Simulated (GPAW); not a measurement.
The system is TePb.

```
CELL_PARAMETERS angstrom
0.00000 3.23100 3.23100
3.23100 0.00000 3.23100
3.23100 3.23100 0.00000
ATOMIC_POSITIONS crystal
Pb 0.00000 0.00000 0.00000
Te 0.50000 0.50000 0.50000
```

* Program: GPAW 26.7.0
* Task: relaxation of cell and atoms
* Functional: PBE
* Potentials or basis: GPAW PAW data sets (gpaw-data 1.2.1)
* Cutoff: 600 eV
* Basis: pw
* k mesh: 7 × 7 × 7
* Occupations: fermi-dirac, width 0.05 eV
* Spin: no spin polarisation

At the start: pressure 1.8 GPa; volume 33.73 Å³/atom.

Q: Where does the relaxation end?

A: Over 3 steps the energy falls by 8.2 meV/atom and the volume is 35.15 Å³/atom (+4.2 %); space group Fm-3m (No. 225, to 0.05 Å).

The path:
```
step  energy change (eV)  largest force (eV/Å)  pressure (GPa)  volume (Å³)
   1              0.0000                0.0000            1.83        67.46
   2             -0.0057                0.0000            1.45        68.02
   3             -0.0163                0.0000            0.07        70.29
```

Final structure:
```
CELL_PARAMETERS angstrom
0.00000 3.27564 3.27564
3.27564 0.00000 3.27564
3.27564 3.27564 0.00000
ATOMIC_POSITIONS crystal
Pb 0.00000 0.00000 0.00000
Te 0.50000 0.50000 0.50000
```

Caveat: the real-space grid changes only in steps as the cell moves.

The PBE cell relaxation behind this (2 atoms in its input) needed 45 s of wall time on one thread of Arm Neoverse V2. The host was shared with other jobs, which can slow a run.
